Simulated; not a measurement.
CoSn$_{3}$: do energies and stresses tell the same story?

These are results of DFT PBE, scalar-relativistic, plane waves, PAW, not measurements.

Plane waves to 420 eV, a k mesh through Γ of 6×6×6 on the computed 16-atom cell and Gaussian smearing (0.10 eV); no spin polarisation.

Relaxed cell: Cmce, a = 17.078 Å, b = 6.298 Å, c = 6.317 Å, α = 90.00°, β = 90.00°, γ = 90.00°, 16 atoms in the primitive cell. Whether it is the stable form of this composition wasn't checked.

Energies at zero smearing and pressures from the stress tensor, at volumes with shape and atoms relaxed:
| V (Å³/atom) | E − E(first) (meV/atom) | P (GPa) |
| --- | --- | --- |
| 18.685 | 0.00 | 13.33 |
| 19.322 | -44.01 | 8.96 |
| 19.959 | -72.20 | 5.35 |
| 20.596 | -87.34 | 2.41 |
| 21.233 | -91.75 | 0.01 |
| 21.870 | -87.70 | -1.86 |
| 22.507 | -77.11 | -3.31 |
| 23.357 | -55.67 | -4.68 |

Task: Check P = −dE/dV between neighbouring volumes, and get the bulk modulus from the pressures alone.

Result: With 1 eV/Å³ = 160.2 GPa:
```tsv
middle V (Å³/atom)	−ΔE/ΔV (GPa)	mean P (GPa)
19.004	11.070	11.144
19.641	7.089	7.157
20.278	3.807	3.881
20.915	1.112	1.207
21.552	-1.021	-0.927
22.189	-2.662	-2.587
22.932	-4.045	-3.999
```

The two differ by 0.10 GPa at most. The mean of two end pressures misses the average over a step by about ΔV² P″/12, up to 0.06 GPa here; with that taken off 0.06 GPa remains. The stress is the derivative of the free energy, not of the energy at zero smearing, and with free energies 0.02 GPa remains. Around V = 21.233 Å³/atom, the two neighbours give B = −V ΔP/ΔV = 21.233 × 4.27 / 1.274 = 71.1 GPa, against B0 = 69.5 GPa from the Birch–Murnaghan fit of the energies.

Spin polarisation was left out, and a magnetic state may lie lower.

A ferromagnetic start lost its moments in a first run, so spin was left out; other magnetic orders weren't tried.

Cost: 9 runs of about 2.5 core-hours in all, on Intel Xeon Processor @ 2.70GHz (shared hosts).